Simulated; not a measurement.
Runs of the program on CrCl3. It takes space group R-3 (No. 148, trigonal). The conventional cell has a = 5.996 Å, b = 5.996 Å, c = 17.885 Å, α = 90.00°, β = 90.00°, γ = 120.00°. Cr (site symmetry 3) is surrounded by 6 Cl at 2.35 Å. Cl (site symmetry 1) is surrounded by 2 Cr at 2.35 Å. The cell is a database's computed one.

```csv
level,U,hubbard projectors,double counting,gap on the mesh (eV),pressure (GPa),moment (μB),largest force (eV/Å)
PBEsol,-,-,-,1.57,-1.9,6.00,(c)
PBEsol+U,Cr d U = 6 eV,ortho-atomic (the default),fll (the default),(d),1.3,6.00,0.18
PBEsol+U,Cr d U = 8 eV,ortho-atomic (the default),fll (the default),2.13,2.6,6.00,0.38
PBEsol+U,Cr d U = 1 eV,ortho-atomic (the default),fll (the default),1.86,-1.4,6.00,(b)
PBEsol+U,Cr d U = 3 eV,ortho-atomic (the default),fll (the default),2.21,(a),6.00,0.09
```

Alike in all rows: task projected density of states; potentials or basis built-in PAW; spin collinear, ferromagnetic start; cell as given; k mesh 6 × 6 × 6; cutoff (eV) 420; smearing fermi-dirac 0.05 eV.

Fill in the values left out.

(a) -0.4; (b) 0.25; (c) 0.33; (d) 2.27.

Caveats: only a ferromagnetic start was run, and an antiferromagnetic order may lie lower in energy; the PAW data sets come from PBE, with cores solved anew for the run's functional, which leaves a small shift of forces and pressure; the density of states is complete only up to the lowest level of the last band computed; the magnetic or orbital state may not be the lowest (some runs).

A k mesh can miss the band edges.

Timing: 5 timed runs behind this (inputs of 8 atoms) needed 52 to 83 s of wall time each (median 60 s), on 4 threads of Arm Neoverse V2. Launch command: `dft run input.yaml --threads 4 --pin off --max-ram 11264MiB --backend cpu --events-out ev --progress --plain --runs-dir out`. The hosts were shared, so the times are rough. The program was a development build.
